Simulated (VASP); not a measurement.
# AlP (P6_3mc) in VASP: density of states with PBE

Aim: the density of states of AlP with PBE.

Program: VASP 6.6.1. These are calculated values, not measurements. Logs are shortened: lines on timing, memory, paths and dates and some standing lists are left out, and cuts for length are marked.

## (1) Starting point

Symmetry: P6_3mc, No. 186, hexagonal system. Conventional cell: a = 3.888 Å, b = 3.888 Å, c = 6.381 Å, α = 90.00°, β = 90.00°, γ = 120.00°. Al (site symmetry 3m) has 4 P at 2.38 to 2.39 Å as nearest neighbours. P (site symmetry 3m) has 4 Al at 2.38 to 2.39 Å as nearest neighbours.

Measurements of this composition are mostly on another form, of space group No. 216.

## (2) Density of states, PBE

File POSCAR:

```
AlP
1.0
    3.8876750279      0.0000000000      0.0000000000
   -1.9438375140      3.3668253358      0.0000000000
    0.0000000000      0.0000000000      6.3807248125
Al P
2 2
Direct
    0.3333333333      0.6666666667      0.0000436902
    0.6666666667      0.3333333333      0.5000436902
    0.3333333333      0.6666666667      0.3749563098
    0.6666666667      0.3333333333      0.8749563098
```

File INCAR.step1:

```
SYSTEM = AlP
PREC = Accurate
ENCUT = 520
EDIFF = 1E-6
ISMEAR = 0
SIGMA = 0.02
LREAL = .False.
LASPH = .True.
NELM = 100
ALGO = Normal
ISIF = 2
LWAVE = .False.
LCHARG = .True.
GGA = PE
NBANDS = 16
```

File KPOINTS.step1:

```
Automatic mesh
0
Gamma
  9 9 4
  0 0 0
```

File INCAR.step2:

```
SYSTEM = AlP
PREC = Accurate
ENCUT = 520
EDIFF = 1E-6
ISMEAR = -5
SIGMA = 0.02
LREAL = .False.
LASPH = .True.
NELM = 100
ALGO = Normal
ISIF = 2
LWAVE = .False.
LCHARG = .False.
GGA = PE
LORBIT = 11
NBANDS = 16
NEDOS = 1001
ICHARG = 11
```

File KPOINTS.step2:

```
Automatic mesh
0
Gamma
  14 14 6
  0 0 0
```

Potentials or basis: VASP PAW PBE potentials, release 64 (Al, P).

Command:

```
$ cat potpaw_PBE.64/Al/POTCAR potpaw_PBE.64/P/POTCAR > POTCAR
$ cp INCAR.step1 INCAR
$ cp KPOINTS.step1 KPOINTS
$ mpirun -np 1 vasp_std > vasp.out
$ cp INCAR.step2 INCAR
$ cp KPOINTS.step2 KPOINTS
$ mpirun -np 1 vasp_std > vasp.out
```

OUTCAR:

```text
SYSTEM = AlP
   PREC = Accurate
   ENCUT = 520
   EDIFF = 1E-6
   ISMEAR = -5
   LREAL = .False.
   LASPH = .True.
   NELM = 100
   ISIF = 2
   GGA = PE
   LORBIT = 11
   ICHARG = 11

 ion  position               nearest neighbor table
   1  0.333  0.667  0.000-   4 2.38   4 2.38   4 2.38   3 2.39
   2  0.667  0.333  0.500-   3 2.38   3 2.38   3 2.38   4 2.39
   3  0.333  0.667  0.375-   2 2.38   2 2.38   2 2.38   1 2.39
   4  0.667  0.333  0.875-   1 2.38   1 2.38   1 2.38   2 2.39

  LATTYP: Found a hexagonal cell.
 ALAT       =     3.8876750279
 C/A-ratio  =     1.6412701079

  Lattice vectors:

 A1 = (   3.8876750279,   0.0000000000,   0.0000000000)
 A2 = (  -1.9438375140,   3.3668253358,   0.0000000000)
 A3 = (   0.0000000000,   0.0000000000,   6.3807248125)

Analysis of symmetry for initial positions (statically):
=====================================================================
 Subroutine PRICEL returns:
 Original cell was already a primitive cell.

 Routine SETGRP: Setting up the symmetry group for a
 hexagonal supercell.

 Subroutine GETGRP returns: Found 12 space group operations
 (whereof  6 operations were pure point group operations)
 out of a pool of 24 trial point group operations.

The static configuration has the point symmetry C_3v.
 The point group associated with its full space group is C_6v.

Analysis of symmetry for dynamics (positions and initial velocities):
=====================================================================
 Subroutine PRICEL returns:
 Original cell was already a primitive cell.

 Routine SETGRP: Setting up the symmetry group for a
 hexagonal supercell.

 Subroutine GETGRP returns: Found 12 space group operations
 (whereof  6 operations were pure point group operations)
 out of a pool of 24 trial point group operations.

The dynamic configuration has the point symmetry C_3v.
 The point group associated with its full space group is C_6v.

 Subroutine INISYM returns: Found 12 space group operations
 (whereof  6 operations are pure point group operations),
 and found     1 'primitive' translations

----------------------------------------------------------------------------------------

                                     Primitive cell

  volume of cell :      83.5181

  direct lattice vectors                    reciprocal lattice vectors
     3.887675028  0.000000000  0.000000000     0.257223146  0.148507852  0.000000000
    -1.943837514  3.366825336  0.000000000     0.000000000  0.297015705  0.000000000
     0.000000000  0.000000000  6.380724812     0.000000000  0.000000000  0.156722007

  length of vectors
     3.887675028  3.887675028  6.380724812     0.297015705  0.297015705  0.156722007

  position of ions in fractional coordinates (direct lattice)
     0.333333333  0.666666667  0.000043690
     0.666666667  0.333333333  0.500043690
     0.333333333  0.666666667  0.374956310
     0.666666667  0.333333333  0.874956310

  ion indices of the primitive-cell ions
   primitive index   ion index
                 1           1
                 2           2
                 3           3
                 4           4

----------------------------------------------------------------------------------------

 KPOINTS: Automatic mesh

Automatic generation of k-mesh.
 Grid dimensions read from file:
 generate k-points for:   14   14    6

 Generating k-lattice:

  Cartesian coordinates                     Fractional coordinates (reciprocal lattice)
     0.018373082  0.010607704  0.000000000     0.071428571  0.000000000  0.000000000
     0.000000000  0.021215407  0.000000000     0.000000000  0.071428571  0.000000000
     0.000000000  0.000000000  0.026120335     0.000000000  0.000000000  0.166666667

  Length of vectors
     0.021215407  0.021215407  0.026120335

  Shift w.r.t. Gamma in fractional coordinates (k-lattice)
     0.000000000  0.000000000  0.000000000

 TETIRR: Found   1218 inequivalent tetrahedra from     7056

 Subroutine IBZKPT returns following result:
 ===========================================

 Found     96 irreducible k-points:

 Following reciprocal coordinates:
            Coordinates               Weight
  0.000000  0.000000  0.000000      1.000000
  0.071429  0.000000  0.000000      6.000000
  0.142857  0.000000  0.000000      6.000000
  0.214286  0.000000  0.000000      6.000000
  0.285714  0.000000  0.000000      6.000000
  0.357143 -0.000000  0.000000      6.000000
[... 16 lines left out ...]
  0.285714  0.285714  0.000000      6.000000
  0.357143  0.285714  0.000000      6.000000
 [... further k-points ...]
   k-points           NKPTS =     96   k-points in BZ     NKDIM =     96   number of bands    NBANDS=     16
   number of dos      NEDOS =   1001   number of ions     NIONS =      4
   total plane-waves  NPLWV =  43200
   dimension x,y,z NGX =    30 NGY =   30 NGZ =   48
   dimension x,y,z NGXF=    60 NGYF=   60 NGZF=   96
   ions per type =               2   2
   NGX,Y,Z   is equivalent  to a cutoff of  12.83, 12.83, 12.51 a.u.
   NGXF,Y,Z  is equivalent  to a cutoff of  25.66, 25.66, 25.01 a.u.
 SYSTEM =  AlP
   PREC   = accura    normal or accurate (medium, high low for compatibility)
   ISTART =      0    job   : 0-new  1-cont  2-samecut
   ICHARG =     11    charge: 1-file 2-atom 10-const
   ISPIN  =      1    spin polarized calculation?
   LNONCOLLINEAR =      F non collinear calculations
   LSORBIT =      F    spin-orbit coupling
   LASPH  =      T    aspherical Exc in radial PAW
   ENCUT  =  520.0 eV  38.22 Ry    6.18 a.u.   7.23  7.23 11.86*2*pi/ulx,y,z
   NELM   =    100;   NELMIN=  2; NELMDL=  0     # of ELM steps
   EDIFF  = 0.1E-05   stopping-criterion for ELM
   LREAL  =      F    real-space projection
   EDIFFG = 0.1E-04   stopping-criterion for IOM
   NSW    =      0    number of steps for IOM
   IBRION =     -1    ionic relax: 0-MD 1-quasi-New 2-CG
   NFREE  =      0    steps in history (QN), initial steepest desc. (CG)
   ISIF   =      2    stress and relaxation
   ISYM   =      2    0-nonsym 1-usesym 2-fastsym
   POTIM  = 0.5000    time-step for ionic-motion
   TEBEG  =    0.0;   TEEND  =   0.0 temperature during run
   PSTRESS=    0.0 pullay stress
   NELECT =      16.0000    total number of electrons
   NUPDOWN=      -1.0000    fix difference up-down
   EMIN   =  10.00;   EMAX   =-10.00  energy-range for DOS
   EFERMI =   0.00;   METHOD = LEGACY
   ISMEAR =    -5;   SIGMA  =   0.02  broadening in eV -4-tet -1-fermi 0-gaus
   EFERMI_NEDOS =   21; number of points for ismear=-14 and -15
   IALGO  =     38    algorithm
   IMIX   =      4    mixing-type and parameters
     AMIX     =   0.40;   BMIX     =  1.00
     AMIX_MAG =   1.60;   BMIX_MAG =  1.00
  volume/ion in A,a.u.               =      20.88       140.90
  Fermi-wavevector in a.u.,A,eV,Ry     =   0.943745  1.783419 12.118091  0.890655
  Thomas-Fermi vector in A             =   2.071482
   LORBIT       =     11    0 simple, 1 ext, 2 COOP (PROOUT), +10 PAW based schemes
   GGA     = PE    functional components
   LHFCALC =     F    Hartree Fock is set to
   AEXX    =    0.0000 exact exchange contribution
   IVDW    =     0    specifies the selected vdW correction
   LEPSILON=     F    determine dielectric tensor
   LRPA    =     F    only Hartree local field effects (RPA)
 non-spin polarized calculation
 Fermi weights with tetrahedron method with Bloechl corrections
  energy-cutoff  :      520.00
  volume of cell :       83.52
 maximum number of plane-waves:      2280
 NGX is ok and might be reduce to    30

 number of electron      15.9999998 magnetization

 Free energy of the ion-electron system (eV)
  ---------------------------------------------------
  ext. energy  EPLUGINS =         0.00000000
  ---------------------------------------------------
  free energy    TOTEN  =       -20.73967185 eV

  energy without entropy =      -20.73967185  energy(sigma->0) =      -20.73967185

 E-fermi :   4.4465     XC(G=0):  -9.1016

 val. band max:        4.4443060677   @ k =   0.0000   0.0000   0.0000
 cond. band min:       6.4038190640   @ k =   0.5000   0.0000   0.0000
 fundamental gap:      1.9595129963
 Fermi energy:         4.4464593889

 k-point     1 :       0.0000    0.0000    0.0000
  band No.  band energies     occupation
      1      -7.0241      2.00000
      2      -5.4041      2.00000
      3      -1.0788      2.00000
      4       3.5327      2.00000
      5       3.5327      2.00000
      6       4.3354      2.00000
[... 8 lines left out ...]
     15      10.2036      0.00000
     16      11.6291      0.00000

 k-point     2 :       0.0714    0.0000    0.0000
  band No.  band energies     occupation
      1      -6.9751      2.00000
      2      -5.3670      2.00000
      3      -1.0358      2.00000
      4       3.1495      2.00000
      5       3.4393      2.00000
      6       4.0878      2.00000
[... 8 lines left out ...]
     15      10.3900      0.00000
     16      11.2460      0.00000

 k-point     3 :       0.1429    0.0000    0.0000
  band No.  band energies     occupation
      1      -6.8303      2.00000
      2      -5.2609      2.00000
      3      -0.9128      2.00000
      4       2.3457      2.00000
      5       3.2103      2.00000
      6       3.3139      2.00000
[... 8 lines left out ...]
     15      10.6138      0.00000
     16      10.8970      0.00000

 k-point     4 :       0.2143    0.0000    0.0000
  band No.  band energies     occupation
      1      -6.5969      2.00000
      2      -5.1028      2.00000
      3      -0.7359      2.00000
      4       1.5029      2.00000
      5       2.4300      2.00000
      6       2.9350      2.00000
[... 8 lines left out ...]
     15      11.2795      0.00000
     16      11.4017      0.00000

 k-point     5 :       0.2857    0.0000    0.0000
  band No.  band energies     occupation
      1      -6.2902      2.00000
      2      -4.9270      2.00000
      3      -0.5893      2.00000
      4       0.8513      2.00000
      5       1.5780      2.00000
      6       2.6779      2.00000
[... 8 lines left out ...]
     15      11.7960      0.00000
     16      12.0666      0.00000

 k-point     6 :       0.3571   -0.0000    0.0000
  band No.  band energies     occupation
      1      -5.9401      2.00000
      2      -4.7905      2.00000
      3      -0.6452      2.00000
      4       0.5926      2.00000
      5       0.8858      2.00000
      6       2.4759      2.00000
[... 8 lines left out ...]
     15      12.0092      0.00000
     16      13.1055      0.00000
[... 267 lines left out ...]
 k-point    21 :       0.2857    0.2143    0.0000
  band No.  band energies     occupation
      1      -5.5236      2.00000
      2      -4.7163      2.00000
      3      -0.5197      2.00000
      4       0.3119      2.00000
      5       1.0642      2.00000
      6       1.2833      2.00000
[... 8 lines left out ...]
     15      11.5137      0.00000
     16      12.0941      0.00000

 k-point    22 :       0.3571    0.2143    0.0000
  band No.  band energies     occupation
      1      -5.2585      2.00000
      2      -4.7687      2.00000
      3      -0.5246      2.00000
      4       0.0754      2.00000
      5       0.8602      2.00000
      6       1.4889      2.00000
[... 8 lines left out ...]
     15      11.5916      0.00000
     16      12.4565      0.00000

 k-point    23 :       0.2857    0.2857    0.0000
  band No.  band energies     occupation
      1      -5.2316      2.00000
      2      -4.7659      2.00000
      3      -0.3938      2.00000
      4       0.0629      2.00000
      5       0.7346      2.00000
      6       1.4672      2.00000
[... 8 lines left out ...]
     15      11.8825      0.00000
     16      12.2104      0.00000

 k-point    24 :       0.3571    0.2857    0.0000
  band No.  band energies     occupation
      1      -5.0526      2.00000
      2      -4.8561      2.00000
      3      -0.2897      2.00000
      4      -0.0351      2.00000
      5       0.5189      2.00000
      6       1.7223      2.00000
[... 8 lines left out ...]
     15      11.9765      0.00000
     16      12.2252      0.00000

 [... further k-points ...]
[... 5 lines left out ...]
  --------------------------------------------------------------------------------------
  -------------------------------------------------------------------------------------
  Total       -0.0456378     -0.0456378     -0.0311548      0.0000000      0.0000000      0.0000000
  in kB       -0.8754977     -0.8754977     -0.5976612      0.0000000      0.0000000      0.0000000
  external PRESSURE =      -0.7828856 kB  Pullay stress =       0.0000000 kB

 VOLUME and BASIS-vectors are now :
 -----------------------------------------------------------------------------
  energy-cutoff  :      520.00
  volume of cell :       83.52
      direct lattice vectors                 reciprocal lattice vectors
     3.887675028  0.000000000  0.000000000     0.257223146  0.148507852  0.000000000
    -1.943837514  3.366825336  0.000000000     0.000000000  0.297015705  0.000000000
     0.000000000  0.000000000  6.380724812     0.000000000  0.000000000  0.156722007

 POSITION                                       TOTAL-FORCE (eV/Angst)
 -----------------------------------------------------------------------------------
     -0.00000      2.24455      0.00028         0.000000      0.000000      0.000461
      1.94384      1.12228      3.19064        -0.000000      0.000000      0.000461
     -0.00000      2.24455      2.39249         0.000000     -0.000000     -0.000461
      1.94384      1.12228      5.58286        -0.000000      0.000000     -0.000461
 -----------------------------------------------------------------------------------
    total drift:                               -0.000000     -0.000000      0.000198

  FREE ENERGIE OF THE ION-ELECTRON SYSTEM (eV)
  ---------------------------------------------------
  free  energy   TOTEN  =       -20.7396718452 eV

  energy  without entropy=      -20.7396718452  energy(sigma->0) =      -20.73967185

 total charge

# of ion       s       p       d       tot
------------------------------------------
    1        0.394   0.373   0.000   0.767
    2        0.394   0.373   0.000   0.767
    3        1.010   1.581   0.000   2.591
    4        1.010   1.581   0.000   2.591
--------------------------------------------------
tot          2.807   3.908   0.000   6.716
```

Run time: 43 s. Hardware: 1 thread of Intel Xeon 6975P-C (Granite Rapids), shared host; peak memory 0.25 GiB.

Results:

```
Valence electrons inside the program's atomic spheres : Al 0.77; P 2.59
```

States per cell in windows of 1 eV (zero at the valence-band top; states under -8 eV left out):
```tsv
from (eV)	total	P3_p	P4_p	Al1_p	Al2_p	Al1_s	Al2_s
-8.0	0.00	0.00	0.00	0.00	0.00	0.00	0.00
-7.0	0.00	0.00	0.00	0.00	0.00	0.00	0.00
-6.0	1.26	0.11	0.11	0.01	0.01	0.11	0.11
-5.0	1.75	0.16	0.16	0.02	0.02	0.13	0.13
-4.0	1.54	0.17	0.17	0.04	0.04	0.04	0.04
-3.0	2.38	0.31	0.31	0.09	0.09	0.03	0.03
-2.0	3.68	0.57	0.57	0.14	0.14	0.02	0.02
-1.0	1.38	0.25	0.25	0.04	0.04	0.00	0.00
0.0	0.00	0.00	0.00	0.00	0.00	0.00	0.00
1.0	0.00	0.00	0.00	0.00	0.00	0.00	0.00
2.0	1.39	0.03	0.03	0.04	0.04	0.05	0.05
3.0	2.79	0.10	0.10	0.08	0.08	0.11	0.11
4.0	3.16	0.12	0.12	0.14	0.14	0.08	0.08
5.0	2.79	0.13	0.13	0.13	0.13	0.05	0.05
6.0	2.62	0.14	0.14	0.11	0.11	0.03	0.03
7.0	2.10	0.13	0.13	0.08	0.08	0.02	0.02
```
